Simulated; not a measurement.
Structure from Materials Project entry mp-22919 (possibly hypothetical), not relaxed further. The listed cell was then made from it by scaling, straining or moving an atom.

An input for AgI: DFT, LDA, PAW with the program's default frozen-core files, scalar-relativistic. The PAW files were made with PBE; their cores are remade for this functional.

```yaml
crystal:
  lattice:
    - [0.0, 3.063798034, 3.063798034]
    - [3.063798034, 0.0, 3.063798034]
    - [3.063798034, 3.063798034, 0.0]
  atoms:
    - { symbol: Ag, position: [0.0, 0.0, 0.0] }
    - { symbol: I, position: [0.5, 0.5, 0.5] }
kpoints:
  mp_grid: { grid: [9, 9, 9] }
scf:
  occupations: { method: fermi_dirac, width: 0.03 }
hamiltonian:
  xc: lda
  pseudopotentials: { kind: paw }
output:
  forces: true
  stress: true
  eigenvalues: true
  efg: { contact_densities: true }
```

Set-up and iterations as logged by the program (the results part is left out, to be predicted):

```
Engine: dft
Pseudopotentials: kind: paw
Pseudopotential: Ag, paw, valence charge 19, recommended cutoff 420 eV (normal)
Pseudopotential: I, paw, valence charge 17, recommended cutoff 420 eV (normal)
Functional definition: SPW92
  exchange = slater_x
  correlation = pw_c
Crystal: 2 atoms, lattice volume = 57.519 Å³
Basis set: ecut = 420 eV, 1139 PW (Γ)
Bands: 22, of which v1, the nominal top of the filled ones, is band 18 counted from 1 (17 counted from 0)
Symmetry: 48 space group operations
Space group: Fm-3m (ITA 225), of the structure as read, at distance tolerance 3.9e-5 Å
k-points: 35 of 729
Non-local potential: Ag, projectors of the file, l = 0: 3, l = 1: 2, l = 2: 2, l = 3: 1
Non-local potential: I, projectors of the file, l = 0: 2, l = 1: 2, l = 2: 2, l = 3: 2
PAW form: soft (Blöchl's): semilocal exchange-correlation on the pseudo side does not see the compensation charge
PAW frozen core: Ag, regenerated for the run's functional, and the local potential with it (the file was generated under x = pbe(κ = 0.804, μ = 0.2195149727645171), c = pbe(β = 0.06672455060314922))
PAW frozen core: I, regenerated for the run's functional, and the local potential with it (the file was generated under x = pbe(κ = 0.804, μ = 0.2195149727645171), c = pbe(β = 0.06672455060314922))
PAW one-centre angular grid: Ag, 590 points (default); XC on 64 Gauss nodes
PAW one-centre angular grid: I, 590 points (default); XC on 64 Gauss nodes
Initial density: superposition of atomic densities (neutral atoms: chi_scale 0, normalization atom), corrected by the library's trained network
Initial wavefunctions: pseudopotential atomic-orbital guess
Functional: x = slater, c = lda
SCF iter   1: F=—  HF=-14814.144173 eV  |F-HF|=—  |Δ(HF+E_count)|=         —  Δρ=8.37e-3  dr2=3.12e-2  ethr=1.77e-3  ⟨swp⟩=6.1  Hψ=3675  notcnv=0
SCF iter   2: F=—  HF=-14814.135873 eV  |F-HF|=—  |Δ(HF+E_count)|=   8.30e-3  Δρ=3.97e-3  dr2=5.94e-3  ethr=8.68e-5  ⟨swp⟩=3.0  Hψ=1827  notcnv=0
SCF iter   3: F=—  HF=-14814.134281 eV  |F-HF|=—  |Δ(HF+E_count)|=   1.59e-3  Δρ=1.68e-3  dr2=7.06e-4  ethr=1.65e-5  ⟨swp⟩=2.0  Hψ=1504  notcnv=0
SCF iter   4: F=—  HF=-14814.134160 eV  |F-HF|=—  |Δ(HF+E_count)|=   1.21e-4  Δρ=5.46e-4  dr2=7.09e-5  ethr=1.96e-6  ⟨swp⟩=2.1  Hψ=907  notcnv=0
SCF iter   5: F=—  HF=-14814.134156 eV  |F-HF|=—  |Δ(HF+E_count)|=   3.56e-6  Δρ=4.02e-5  dr2=7.60e-7  ethr=1.97e-7  ⟨swp⟩=1.0  Hψ=770  notcnv=0
SCF iter   6: F=-14814.134156 eV  HF=-14814.134156 eV  |F-HF|=2.59e-8  |Δ(HF+E_count)|=   8.79e-8  Δρ=7.95e-6  dr2=3.41e-8  ethr=2.78e-10  ⟨swp⟩=7.0  Hψ=3513  notcnv=0
```

(1) What pressure will this run report?

## Answers

(1) -4.68 GPa (positive in compression).

Timing: the run behind this (2 atoms in its input) took 3.4 s on one thread (processor not recorded). The program was a development build.
